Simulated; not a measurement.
## Structures of BaGe₆: which is lowest?

Plane-wave DFT with scalar-relativistic PAW potentials, cutoff 420 eV, Γ-centred meshes chosen by cell and gap, Gaussian smearing with energies taken to zero width. Every cell was relaxed (cell and atoms) in a run of its own, within the symmetry of its start. Functional: PBE.

Relaxed structures (starts from databases or built by putting these elements on another compound's sites):
A. Cmcm, 14 atoms in the computed cell, a = 4.826 Å, b = 10.926 Å, c = 12.635 Å; sites (symmetry × multiplicity) Ba m2m × 4, Ge m.. × 8 + m.. × 8 + m.. × 8; start: database
B. Pm-3m, 7 atoms in the computed cell, a = 6.285 Å; sites (symmetry × multiplicity) Ba m-3m × 1, Ge 4m.m × 6; start: built

Task: Rank them by energy. Could pressure change the order?

Result:
```csv
structure,group,E − E(lowest) (meV/atom),V (Å³/atom),gap on mesh (eV)
A,Cmcm,0.0,23.79,0.00
B,Pm-3m,544,35.47,0.00
```

A is lowest, 544 meV/atom under B. The lowest is also the densest of these, so pressure wouldn't bring one of the others in at first order. Other structures may lie lower than all of these, and vibrations aren't counted.

Spin-orbit coupling is left out, which matters for the bands of heavy elements.

Time and hardware: of two timed runs behind this (PBE cell relaxation; inputs of 7 to 14 atoms), the shorter needed 1.7 min of wall time and the longer 24 min, on one thread of Arm Neoverse N1 or Arm Neoverse V1. The hosts were shared, so the times are rough. The program was a development build.
